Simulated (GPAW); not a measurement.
Runs of GPAW 26.7.0 on SiC. It takes space group P6_3mc (No. 186, hexagonal). The conventional cell has a = 3.076 Å, b = 3.076 Å, c = 10.071 Å, α = 90.00°, β = 90.00°, γ = 120.00°. Si (site symmetry 3m) is surrounded by 4 C at 1.88 to 1.89 Å. Si (site symmetry 3m) is surrounded by 4 C at 1.88 to 1.89 Å. C (site symmetry 3m) is surrounded by 4 Si at 1.88 to 1.89 Å. Around C (site symmetry 3m) lie 4 Si at 1.88 to 1.89 Å. The cell is a database's computed one.

```tsv
task	level	potentials or basis	cell	band path	band points	data set	optimizer	fmax	gap on the mesh (eV)	pressure (GPa)	largest force (eV/Å)
band structure	revPBE	the program's PAW data sets (release 1.2.1) made for this functional, pw	as given	GMKGALHA,LM,KH	80	-	-	-	2.22	(c)	-
band structure	WC	PAW data sets generated in the run's folder for this functional, pw	as given	GMKGALHA,LM,KH	100	-	-	-	(b)	(d)	-
band structure	PBE	JTH PAW 2.0, PBE, pw	as given	GMKGALHA,LM,KH	60	C jth, Si jth	-	-	2.23	3.0	0.01
band structure	PBEsol	PAW data sets generated in the run's folder for this functional, pw	as given	GMKGALHA,LM,KH	100	-	-	-	2.11	1.7	-
relaxation of cell and atoms	SCAN+D4	GPAW PAW data sets (gpaw-data 1.2.1), pw	relaxed to -1 GPa	-	-	-	BFGS	0.01 eV/Å	2.58	-1.0	0.01
band structure	C09-vdW	GPAW PAW data sets (gpaw-data 1.2.1), pw	as given	GMKGALHA,LM,KH	100	-	-	-	2.19	-	0.01
band structure	optPBE-vdW	GPAW PAW data sets (gpaw-data 1.2.1), pw	as given	GMKGALHA,LM,KH	80	-	-	-	(a)	-	0.01
```

Alike in all rows: no spin polarisation; k mesh 6 × 6 × 2; cutoff (eV) 800; smearing fermi-dirac 0.05 eV.

Problem. Estimate the missing entries.

Solution. (a) 2.38; (b) 2.14; (c) 7.7; (d) 1.6.

Caveats: the PAW data sets were made with another functional, which shifts forces and pressure a little (some runs); the program truncates these outside data sets (some runs); the real-space grid changes only in steps as the cell moves (some runs).

A k mesh can miss the band edges.

Wall-clock times with 8 atoms in the input: PBE band structure, 3.2 min; optPBE-vdW band structure, 3.5 min; revPBE band structure, 3.5 min; WC band structure, 3.6 min; PBEsol band structure, 3.7 min; C09-vdW band structure, 3.8 min; SCAN+D4 cell relaxation, 14 min. They ran on one thread of AMD EPYC 9R45 (Zen 5) or Intel Xeon Platinum 8375C (Ice Lake). Each time covers all that its run computed. The hosts were shared with other jobs.
